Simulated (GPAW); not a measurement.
# HgSe (Fm-3m) in GPAW: reference runs

Aim: a first look at HgSe with PBE, on the cell as given and on a disturbed one.

All numbers are computed with GPAW 26.7.0; they aren't measurements. Logs are shortened: lines on timing, memory, paths and dates and some standing lists are left out, and cuts for length are marked. The log counts tension as positive stress, the text compression.

### 1 The crystal as given

Symmetry: Fm-3m, No. 225, cubic system. Conventional cell: a = 5.809 Å, b = 5.809 Å, c = 5.809 Å, α = 90.00°, β = 90.00°, γ = 90.00°. Around Hg (site symmetry m-3m) lie 6 Se at 2.90 Å. Se (site symmetry m-3m) is surrounded by 6 Hg at 2.90 Å.

Measurements of this composition are mostly on another form, of space group No. 216.

### 2 Single point, PBE

File run.py:

```python
from ase import Atoms
from ase.dft.bandgap import bandgap
from ase.io import write
from ase.units import GPa
from gpaw import GPAW, PW

atoms = Atoms(['Hg', 'Se'],
              cell=[[0.0, 2.904612, 2.904612],
                    [2.904612, 0.0, 2.904612],
                    [2.904612, 2.904612, 0.0]],
              scaled_positions=[[0.0, 0.0, 0.0],
                                [0.5, 0.5, 0.5]],
              pbc=True)

calc = GPAW(mode=PW(600),
            xc='PBE',
            kpts={'size': (8, 8, 8), 'gamma': True},
            occupations={'name': 'fermi-dirac', 'width': 0.05},
            nbands=18,
            convergence={'density': 1e-05, 'energy': 1e-05},
            maxiter=150,
            txt='gpaw.txt')
atoms.calc = calc
energy = atoms.get_potential_energy()
forces = atoms.get_forces()
stress = atoms.get_stress()
calc.write('gs.gpw')
write('result.traj', atoms)
print(f'Energy: {energy:.6f} eV')
print('Forces (eV/A):')
print(forces.round(4))
print('Stress (GPa):', (stress / GPa).round(3))
print('Fermi level:', round(calc.get_fermi_level(), 4), 'eV')
print(f'Gap: {bandgap(calc)[0]:.4f} eV, direct: {bandgap(calc, direct=True)[0]:.4f} eV')
```

Potentials or basis: GPAW PAW data sets (gpaw-data 1.2.1), pw.

Command:

```console
$ OMP_NUM_THREADS=1 python run.py
```

gpaw.txt:

```text
__  _  _
 | _ |_)|_||  |
 |__||  | ||/\| - 26.7.0

Input parameters:
  mode=PW(ecut=600.0),
  convergence={'density': 1e-05, 'energy': 1e-05},
  kpts=MonkhorstPack(size=(8, 8, 8), gamma=True),
  maxiter=150,
  nbands=18,
  occupations=Occupations(name='fermi-dirac', width=0.05),
  xc=XC(name='PBE')

Diagonalizing LCAO Hamiltonian
Converting LCAO to pw mode

                Se

       Hg

Atoms  # Å, Bohr magnetons
|   | symbol |        x |        y |        z |    initial magnetic moments |
|---|--------|----------|----------|----------|-----------------------------|
| 0 |     Hg | 0.000000 | 0.000000 | 0.000000 | ( 0.0000,  0.0000,  0.0000) |
| 1 |     Se | 2.904612 | 2.904612 | 2.904612 | ( 0.0000,  0.0000,  0.0000) |

Unit cell  # Å
| periodic |        x |        y |        z |  lengths |    angles |
|----------|----------|----------|----------|----------|-----------|
|      yes | 0.000000 | 2.904612 | 2.904612 | 4.107742 | 60.000000 |
|      yes | 2.904612 | 0.000000 | 2.904612 | 4.107742 | 60.000000 |
|      yes | 2.904612 | 2.904612 | 0.000000 | 4.107742 | 60.000000 |

Number of symmetries: 48
Symmetry operations  # r_c * U_cc + t_c -> r_c
|    | kind |            matrix            |
|----|------|------------------------------|
|  0 |  σ   |  1, 0, 0,  1, 0,-1,  1,-1, 0 |
|  1 |  C2  |  1, 0, 0,  1,-1, 0,  1, 0,-1 |
|  2 |  E   |  1, 0, 0,  0, 1, 0,  0, 0, 1 |
|  3 |  σ   |  1, 0, 0,  0, 0, 1,  0, 1, 0 |
|  4 |  C4  |  1, 0,-1,  1, 0, 0,  1,-1, 0 |
|  5 |  S6  |  1, 0,-1,  1,-1, 0,  1, 0, 0 |
|  6 |  σ   |  1, 0,-1,  0, 1,-1,  0, 0,-1 |
|  7 |  C3  |  1, 0,-1,  0, 0,-1,  0, 1,-1 |
|  8 |  S6  |  1,-1, 0,  1, 0, 0,  1, 0,-1 |
|  9 |  C4  |  1,-1, 0,  1, 0,-1,  1, 0, 0 |
| 10 |  C3  |  1,-1, 0,  0,-1, 1,  0,-1, 0 |
| 11 |  σ   |  1,-1, 0,  0,-1, 0,  0,-1, 1 |
| 12 |  σ   |  0, 1, 0,  1, 0, 0,  0, 0, 1 |
| 13 |  C4  |  0, 1, 0,  0, 1,-1, -1, 1, 0 |
| 14 |  C3  |  0, 1, 0,  0, 0, 1,  1, 0, 0 |
| 15 |  S6  |  0, 1, 0, -1, 1, 0,  0, 1,-1 |
| 16 |  C2  |  0, 1,-1,  1, 0,-1,  0, 0,-1 |
| 17 |  σ   |  0, 1,-1,  0, 1, 0, -1, 1, 0 |
| 18 |  S4  |  0, 1,-1,  0, 0,-1,  1, 0,-1 |
| 19 |  C4  |  0, 1,-1, -1, 1, 0,  0, 1, 0 |
| 20 |  C3  |  0, 0, 1,  1, 0, 0,  0, 1, 0 |
| 21 |  σ   |  0, 0, 1,  0, 1, 0,  1, 0, 0 |
| 22 |  S6  |  0, 0, 1,  0,-1, 1, -1, 0, 1 |
| 23 |  C4  |  0, 0, 1, -1, 0, 1,  0,-1, 1 |
| 24 |  S4  |  0, 0,-1,  1, 0,-1,  0, 1,-1 |
| 25 |  C3  |  0, 0,-1,  0, 1,-1,  1, 0,-1 |
| 26 |  C2  |  0, 0,-1,  0,-1, 0, -1, 0, 0 |
| 27 |  S6  |  0, 0,-1, -1, 0, 0,  0,-1, 0 |
| 28 |  S4  |  0,-1, 1,  1,-1, 0,  0,-1, 0 |
| 29 |  C4  |  0,-1, 1,  0, 0, 1, -1, 0, 1 |
| 30 |  C2  |  0,-1, 1,  0,-1, 0,  1,-1, 0 |
| 31 |  σ   |  0,-1, 1, -1, 0, 1,  0, 0, 1 |
| 32 |  C3  |  0,-1, 0,  1,-1, 0,  0,-1, 1 |
| 33 |  S6  |  0,-1, 0,  0, 0,-1, -1, 0, 0 |
| 34 |  S4  |  0,-1, 0,  0,-1, 1,  1,-1, 0 |
| 35 |  C2  |  0,-1, 0, -1, 0, 0,  0, 0,-1 |
| 36 |  C2  | -1, 1, 0,  0, 1, 0,  0, 1,-1 |
| 37 |  S6  | -1, 1, 0,  0, 1,-1,  0, 1, 0 |
| 38 |  S4  | -1, 1, 0, -1, 0, 1, -1, 0, 0 |
| 39 |  C3  | -1, 1, 0, -1, 0, 0, -1, 0, 1 |
| 40 |  S6  | -1, 0, 1,  0, 0, 1,  0,-1, 1 |
| 41 |  C2  | -1, 0, 1,  0,-1, 1,  0, 0, 1 |
| 42 |  C3  | -1, 0, 1, -1, 1, 0, -1, 0, 0 |
| 43 |  S4  | -1, 0, 1, -1, 0, 0, -1, 1, 0 |
| 44 |  C2  | -1, 0, 0,  0, 0,-1,  0,-1, 0 |
[... 67 lines left out ...]
    |   6s |  2.000 |      -6.783 |    1.307 |
    |   5p |  6.000 |     -66.572 |    1.291 |
    |   6p |  0.000 |      -1.056 |    1.291 |
    |   5d | 10.000 |      -9.891 |    1.302 |
    |    s |        |      20.429 |    1.307 |
    |    d |        |      17.320 |    1.302 |

    Using partial waves for Hg as LCAO basis

  Se:
    name:    Selenium
    Z:       34.0
    valence: 6
    core:    28
    charge:  0.0  # [|e|]
    compensation charges:
      type: gauss
      rc: 0.27  # [Å]
      lmax: 2
    cutoffs:
      filter: 1.77  # [Å]
      core: 2.67  # [Å]
    projectors
    | kind |    occ | energy [eV] | rcut [Å] |
    |------|--------|-------------|----------|
    |   4s |  2.000 |     -17.277 |    0.847 |
    |   4p |  4.000 |      -6.512 |    1.005 |
    |    s |        |       9.935 |    0.847 |
    |    p |        |      20.699 |    1.005 |
    |    d |        |       0.000 |    0.847 |

    Using partial waves for Se as LCAO basis

Reference energy: -599259.310858  # eV

eigensolver:
  PPCG
  Converge bands: occupied
  niter=2

density mixing:
  MSR1-Mixer
  Pratt-step length: 0.05
  Maximum mixing coefficient: 0.75
  Old densities: 10
  SVD Regularization: 0.005
  Good broyden scale: 1.0
  Trust region scale: 1.0
  Backstep threshold: 4.0
  History deletion threshold: 6.0
  Fourier metric: weight=20.0, sigma=0.015

occupation numbers:
  Fermi-Dirac:
    width: 0.0500  # eV

poisson solver:
  ecut: 4800.0  # eV

xc functional:
  name: PBE with 2 nearest neighbor stencil

convergence criteria:
- Maximum integral of absolute [dens]ity change: 1e-05 electrons / valence electron
- Maximum [total energy] change in last 3 cyles: 1e-05 eV / valence electron
- Maximum integral of absolute [eigenst]ate change: 4e-08 eV^2 / valence electron
maximum number of iterations: 150

SCF iterations
|iter     | |      energy | eigst |  dens |
|---------|-|-------------|-------|-------|
|iter:   1| |   -4.787105 | -0.27 |       |
|iter:   2| |   -4.722345 | -2.37 | -1.36 |
|iter:   3| |   -4.567361 | -1.94 | -1.40 |
|iter:   4| |   -4.582566 | -2.82 | -1.92 |
|iter:   5| |   -4.587436 | -3.18 | -2.32 |
|iter:   6| |   -4.587661 | -4.78 | -3.39 |
|iter:   7| |   -4.587707 | -5.21 | -3.82 |
|iter:   8| |   -4.587707c| -7.09 | -4.39 |
|iter:   9| |   -4.587707c| -8.00c| -5.04c|

Converged in 9 steps
Energy contributions relative to reference atoms: (reference = -599259.310858)

Energy contributions:
  Kinetic:          26.372228
  Coulomb:         -21.638005
  Zero:             -2.215692
  External:          0.000000
  Xc:               -7.101021
  Entropy:          -0.010433
  Spinorbit:         0.000000
  ----------------------------
  Free energy:      -4.592924
  Extrapolated:     -4.587707

dipole moment: (-19.929459, -19.929459, -19.929459)  # |e|*Ang

Fermi level: 5.722
Eigenvalues  # (at kpt = [0.000, 0.000, 0.000])
| band index |      eig [eV] | occ [0-2] |
|------------|---------------|-----------|
|          0 |       -57.205 |     2.000 |
|        ... |               |           |
|          5 |        -0.796 |     2.000 |
|          6 |        -0.777 |     2.000 |
|          7 |        -0.777 |     2.000 |
|          8 |        -0.777 |     2.000 |
|          9 |         4.371 |     2.000 |
|         10 |         4.685 |     2.000 |
|         11 |         4.685 |     2.000 |
|         12 |         4.685 |     2.000 |
|         13 |        14.822 |     0.000 |
|         14 |        14.822 |     0.000 |
|         15 |        14.822 |     0.000 |
|         16 |        15.288 |     0.000 |
|         17 |        15.288 |     0.000 |

No gap
No difference between direct/indirect transitions

Forces  # eV/Ang
|        x |        y |        z |
|----------|----------|----------|
| -0.00000 |  0.00000 |  0.00000 |  # Hg   0
|  0.00000 | -0.00000 | -0.00000 |  # Se   1

Stress tensor  # eV/Ang^3
|        x |         y |         z |
|----------|-----------|-----------|
| 0.000869 |  0.000000 |  0.000000 |
| 0.000000 |  0.000869 | -0.000000 |
| 0.000000 | -0.000000 |  0.000869 |

# Writing to gs.gpw (mode='')
```

It took 14 s on 1 thread of Arm Neoverse V2, shared host; peak memory 0.16 GiB.

What came out:

* Free energy: -4.5929 eV
* Pressure: -0.1 GPa
* Band gap on the k mesh: none (metal or under the smearing width)

The run has no spin-orbit coupling, so splittings on Hg are missing.

### 3 Single point, PBE (atoms moved at random, drawn with an rms of 0.05 Å)

Changes to run.py since step 2:

```diff
@@ -10,4 +10,4 @@
                     [2.904612, 2.904612, 0.0]],
-              scaled_positions=[[0.0, 0.0, 0.0],
-                                [0.5, 0.5, 0.5]],
+              scaled_positions=[[-0.012756, 0.005927, 0.011597],
+                                [0.497717, 0.495412, 0.512402]],
               pbc=True)
```

Potentials or basis: GPAW PAW data sets (gpaw-data 1.2.1), pw.

Command:

```console
$ OMP_NUM_THREADS=1 python run.py
```

gpaw.txt:

```text
__  _  _
 | _ |_)|_||  |
 |__||  | ||/\| - 26.7.0

Input parameters:
  mode=PW(ecut=600.0),
  convergence={'density': 1e-05, 'energy': 1e-05},
  kpts=MonkhorstPack(size=(8, 8, 8), gamma=True),
  maxiter=150,
  nbands=18,
  occupations=Occupations(name='fermi-dirac', width=0.05),
  xc=XC(name='PBE')

Diagonalizing LCAO Hamiltonian
Converting LCAO to pw mode

                Se

       Hg

Atoms  # Å, Bohr magnetons
|   | symbol |        x |         y |         z |    initial magnetic moments |
|---|--------|----------|-----------|-----------|-----------------------------|
| 0 |     Hg | 0.050900 | -0.003366 | -0.019836 | ( 0.0000,  0.0000,  0.0000) |
| 1 |     Se | 2.927309 |  2.934004 |  2.884654 | ( 0.0000,  0.0000,  0.0000) |

Unit cell  # Å
| periodic |        x |        y |        z |  lengths |    angles |
|----------|----------|----------|----------|----------|-----------|
|      yes | 0.000000 | 2.904612 | 2.904612 | 4.107742 | 60.000000 |
|      yes | 2.904612 | 0.000000 | 2.904612 | 4.107742 | 60.000000 |
|      yes | 2.904612 | 2.904612 | 0.000000 | 4.107742 | 60.000000 |

Number of symmetries: 1
Symmetry operations  # r_c * U_cc + t_c -> r_c
|   | kind |            matrix            |
|---|------|------------------------------|
| 0 |  E   |  1, 0, 0,  0, 1, 0,  0, 0, 1 |

BZ-sampling:
  Number of BZ points: 512
  Number of IBZ points: 260

  Monkhorst-Pack size: [8, 8, 8]
  Monkhorst-Pack shift: [0.0625, 0.0625, 0.0625]

K-points  # in reciprocal-cell coordinates
[... 118 lines left out ...]
- Maximum integral of absolute [dens]ity change: 1e-05 electrons / valence electron
- Maximum [total energy] change in last 3 cyles: 1e-05 eV / valence electron
- Maximum integral of absolute [eigenst]ate change: 4e-08 eV^2 / valence electron
maximum number of iterations: 150

SCF iterations
|iter     | |      energy | eigst |  dens |
|---------|-|-------------|-------|-------|
|iter:   1| |   -4.785871 | -0.26 |       |
|iter:   2| |   -4.721096 | -2.37 | -1.36 |
|iter:   3| |   -4.566023 | -1.94 | -1.40 |
|iter:   4| |   -4.581221 | -2.81 | -1.92 |
|iter:   5| |   -4.586095 | -3.18 | -2.32 |
|iter:   6| |   -4.586321 | -4.78 | -3.39 |
|iter:   7| |   -4.586367 | -5.21 | -3.82 |
|iter:   8| |   -4.586367c| -7.10 | -4.39 |
|iter:   9| |   -4.586368c| -7.98c| -5.04c|

Converged in 9 steps
Energy contributions relative to reference atoms: (reference = -599259.310858)

Energy contributions:
  Kinetic:          26.424459
  Coulomb:         -21.682222
  Zero:             -2.215724
  External:          0.000000
  Xc:               -7.107682
  Entropy:          -0.010397
  Spinorbit:         0.000000
  ----------------------------
  Free energy:      -4.591566
  Extrapolated:     -4.586368

dipole moment: (-19.317741, -0.012554, -0.248344)  # |e|*Ang

Fermi level: 5.721
Eigenvalues  # (at kpt = [0.000, 0.000, 0.000])
| band index |      eig [eV] | occ [0-2] |
|------------|---------------|-----------|
|          0 |       -57.205 |     2.000 |
|        ... |               |           |
|          5 |        -0.797 |     2.000 |
|          6 |        -0.779 |     2.000 |
|          7 |        -0.779 |     2.000 |
|          8 |        -0.778 |     2.000 |
|          9 |         4.369 |     2.000 |
|         10 |         4.687 |     2.000 |
|         11 |         4.688 |     2.000 |
|         12 |         4.692 |     2.000 |
|         13 |        14.773 |     0.000 |
|         14 |        14.782 |     0.000 |
|         15 |        14.822 |     0.000 |
|         16 |        15.285 |     0.000 |
|         17 |        15.325 |     0.000 |

No gap
No difference between direct/indirect transitions

Forces  # eV/Ang
|        x |        y |        z |
|----------|----------|----------|
| -0.04089 |  0.04764 | -0.00019 |  # Hg   0
|  0.04090 | -0.04766 |  0.00019 |  # Se   1

Stress tensor  # eV/Ang^3
|         x |         y |         z |
|-----------|-----------|-----------|
|  0.000562 | -0.000058 | -0.000000 |
| -0.000058 |  0.000449 | -0.000001 |
| -0.000000 | -0.000001 |  0.000886 |

# Writing to gs.gpw (mode='')
```

Run time: 1.8 min. Hardware: 1 thread of Arm Neoverse V2, shared host; peak memory 0.35 GiB.

What came out:

| Quantity | Value |
| --- | --- |
| Free energy | -4.5916 eV |
| Pressure | -0.1 GPa |
| Largest force | 0.063 eV/Å |
| Band gap on the k mesh | none (metal or under the smearing width) |

Forces in eV/Å, atoms in the order of the input:
```
Hg  -0.041  0.048  0.000
Se   0.041 -0.048  0.000
```

Spin-orbit coupling is left out, which matters for the levels of Hg.

### 4 Equation of state, PBE

File run.py:

```python
from ase import Atoms
from ase.eos import EquationOfState
from ase.io import Trajectory
from ase.units import GPa
from gpaw import GPAW, PW

atoms = Atoms(['Hg', 'Se'],
              cell=[[0.0, 2.904612, 2.904612],
                    [2.904612, 0.0, 2.904612],
                    [2.904612, 2.904612, 0.0]],
              scaled_positions=[[0.0, 0.0, 0.0],
                                [0.5, 0.5, 0.5]],
              pbc=True)

traj = Trajectory('eos.traj', 'w')
volumes, energies = [], []
for x in [0.94, 0.96, 0.98, 1.0, 1.02, 1.04, 1.06]:
    a = atoms.copy()
    a.set_cell(atoms.cell * x**(1 / 3), scale_atoms=True)
    calc = GPAW(mode=PW(600),
                xc='PBE',
                kpts={'size': (8, 8, 8), 'gamma': True},
                occupations={'name': 'fermi-dirac', 'width': 0.05},
                nbands=18,
                convergence={'density': 1e-05, 'energy': 1e-05},
                maxiter=150,
                txt=f'eos-{x:.2f}.txt')
    a.calc = calc
    energies.append(a.get_potential_energy(force_consistent=True))
    volumes.append(a.get_volume())
    p = -a.get_stress()[:3].mean() / GPa
    calc.write(f'eos-{x:.2f}.gpw')
    traj.write(a)
    print(f'{x:.2f} {volumes[-1]:10.4f} A^3 {energies[-1]:14.6f} eV {p:9.3f} GPa', flush=True)

v0, e0, B = EquationOfState(volumes, energies, eos='birchmurnaghan').fit()
print(f'V0 = {v0:.4f} A^3, E0 = {e0:.6f} eV, B0 = {B / GPa:.2f} GPa')
```

Command:

```console
$ OMP_NUM_THREADS=1 python run.py
```

Wall time 93 s (1 thread of Arm Neoverse V2, shared host); peak memory 0.26 GiB.

It converged, with:

| Item | Value |
| --- | --- |
| Equilibrium volume | 24.45 Å³/atom |
| Bulk modulus | 57 GPa |
| Pressure derivative of the bulk modulus | 5.3 |

Energy against volume, from the lowest point:
| volume (Å³/atom) | energy (meV/atom) |
| --- | --- |
| 23.035 | 16.74 |
| 23.525 | 6.86 |
| 24.015 | 1.45 |
| 24.506 | 0.00 |
| 24.996 | 2.03 |
| 25.486 | 7.13 |
| 25.976 | 14.94 |

Spin-orbit coupling is left out, which matters for the levels of Hg.

### 5 The runs side by side

```tsv
task	cell	gap on the mesh (eV)	pressure (GPa)
single point	as given	none	-0.1
single point	atoms moved at random, drawn with an rms of 0.05 Å	none	-0.1
equation of state	as given	-	-
```

Alike in all rows: level PBE; potentials or basis GPAW PAW data sets (gpaw-data 1.2.1), pw; no spin polarisation; k mesh 8 × 8 × 8; cutoff (eV) 600; smearing fermi-dirac 0.05 eV.

Absolute energies hang on the potentials; compare differences alone.
